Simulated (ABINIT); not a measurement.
A run of ABINIT 10.8.3 (patched build) is set up as follows.

Contents of run.abi:

```
# Datasets
ndtset 3

# Pseudopotentials
pp_dirpath "./"
pseudos "Ni.GGA_PBE-JTH.xml, Ti.GGA_PBE-JTH.xml"

# Structure
acell 5.618085055 5.618085055 5.618085055
rprim
     1.0000000000     0.0000000000     0.0000000000
     0.0000000000     1.0000000000     0.0000000000
     0.0000000000     0.0000000000     1.0000000000
ntypat 2
znucl 28 22
natom 2
typat 1 2
chkprim 0
chksymtnons 0
tolsym 1.0e-6
xred
            0.0            0.0            0.0
            1/2            1/2            1/2

# Plane-wave basis
ecut 1115.666836 eV
pawecutdg 63.0
pawxcdev 0
ecutsm 0.5

# k points
kptopt 2
ngkpt 4 4 4
nshiftk 1
shiftk 0.0 0.0 0.0

# Exchange and correlation
ixc -116133

# Bands and occupations
nband 20
occopt 3
tsmear 0.136 eV

# Spin
nsppol 2
spinat
     0.0000000000     0.0000000000     1.0000000000
     0.0000000000     0.0000000000     1.0000000000
nsym 1

# DFT+U
usepawu 1
lpawu 2 -1
upawu 0.0 0.0 eV
jpawu 0.0 0.0 eV
dmatpuopt 1

# SCF cycle
nstep 120
tolvrs 1.0e-9

# Output
prteig 0
prtebands 0
prtden 0
prtwf 0

# Linear response
irdwfk 1
macro_uj 1
pawujat 1
pawujv1 -0.1 eV
pawujv2 0.05 eV
pawujv3 0.1 eV
```

gs.abi

```
# Pseudopotentials
pp_dirpath "./"
pseudos "Ni.GGA_PBE-JTH.xml, Ti.GGA_PBE-JTH.xml"

# Structure
acell 5.618085055 5.618085055 5.618085055
rprim
     1.0000000000     0.0000000000     0.0000000000
     0.0000000000     1.0000000000     0.0000000000
     0.0000000000     0.0000000000     1.0000000000
ntypat 2
znucl 28 22
natom 2
typat 1 2
chkprim 0
chksymtnons 0
tolsym 1.0e-6
xred
            0.0            0.0            0.0
            1/2            1/2            1/2

# Plane-wave basis
ecut 1115.666836 eV
pawecutdg 63.0
pawxcdev 0
ecutsm 0.5

# k points
kptopt 2
ngkpt 4 4 4
nshiftk 1
shiftk 0.0 0.0 0.0

# Exchange and correlation
ixc -116133

# Bands and occupations
nband 20
occopt 3
tsmear 0.136 eV

# Spin
nsppol 2
spinat
     0.0000000000     0.0000000000     1.0000000000
     0.0000000000     0.0000000000     1.0000000000
nsym 1

# DFT+U
usepawu 1
lpawu 2 -1
upawu 0.0 0.0 eV
jpawu 0.0 0.0 eV
dmatpuopt 1

# SCF cycle
nstep 120
tolvrs 1.0e-9

# Output
prteig 0
prtebands 0
prtden 0
```

Potentials or basis: JTH PAW PBE v2.0.

Launch:

```console
$ abinit gs.abi > log 2>&1
$ ln -s gso_WFK runi_DS1_WFK
$ ln -s gso_WFK runi_DS2_WFK
$ ln -s gso_WFK runi_DS3_WFK
$ abinit run.abi > log 2>&1
$ lruj runo_DS1_LRUJ.nc runo_DS2_LRUJ.nc runo_DS3_LRUJ.nc > lruj.log 2>&1
```

(1) Estimate the Hubbard U from linear response.

(2) Estimate the band gap on the k mesh.

Results:

(1) 7.44 eV.

(2) none (metal or under the smearing width).

Caveat: the k mesh is coarse (spacing up to 0.53 Å⁻¹), so the values aren't converged; the shifted atom has its images in every cell, so this scalar value isn't converged in cell size and belongs to these projectors alone; the starting moments collapsed, and a magnetic state may lie lower; the U is typed as a test and isn't derived for this compound.

Time and hardware: the ABINIT run behind this (2 atoms in its input) needed 7.6 min of wall time on one thread of Arm Neoverse V2. The host was shared with other jobs, which can slow a run.
